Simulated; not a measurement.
VSe2:

```
CELL_PARAMETERS angstrom
3.35500 0.00000 0.00000
-1.67750 2.90552 0.00000
0.00000 0.00000 6.13400
ATOMIC_POSITIONS crystal
Se 0.66667 0.33333 0.75000
Se 0.33333 0.66667 0.25000
V 0.00000 0.00000 0.00000
```

Alike in all runs: program unnamed; functional PBEsol; potentials or basis built-in PAW; cutoff 420 eV (not typed: the program's choice for these potentials); k mesh 8 × 8 × 4; occupations fermi-dirac, width 0.05 eV.

Starts and where they ended:

```csv
start,free energy over the lowest (meV/atom),net moment (μB),site or absolute moments (μB),gap
"collinear spin, ferromagnetic start of up to 2 μB; fixed moment 2",188.1,2.00,Se +0.08; V +1.42,-
"collinear spin, ferromagnetic start of up to 1 μB; fixed moment 1",13.2,1.00,Se -0.04; V +0.92,-
"collinear spin, ferromagnetic start of up to 2.5 μB; fixed moment 2.5",331.8,2.50,Se +0.18; V +1.57,-
"collinear spin, ferromagnetic start of up to 3 μB; fixed moment 3",512.0,3.00,Se +0.27; V +1.72,-
"collinear spin, program default start; fixed moment 0",2.6,0.00,-,-
"collinear spin, ferromagnetic start of up to 4 μB; fixed moment 4",939.2,4.00,Se +0.43; V +2.12,-
"collinear spin, ferromagnetic start of up to 0.5 μB; fixed moment 0.5",0.0,0.50,Se -0.02; V +0.48,-
"collinear spin, ferromagnetic start of up to 1.5 μB; fixed moment 1.5",74.6,1.50,Se +0.00; V +1.23,-
```

All polarised runs hold their moment fixed, so the table maps the energy against it. A still lower state may exist.

Caveats: the total moment is fixed, so each spin has its own Fermi level; forces of over 1 eV/Å show positions far from the minimum, so gaps and moduli don't describe the material at rest (some runs).

Time and hardware: 8 timed runs behind this (PBEsol single point; inputs of 3 atoms) needed 3.8 to 5.7 s of wall time each (median 5 s), on 2 threads of Arm Neoverse V1. Launch command: `dft run input.yaml --threads 2 --pin off --max-ram 5632MiB --backend cpu --events-out ev --progress --plain --runs-dir out`. The hosts were shared, and the program was a development build.
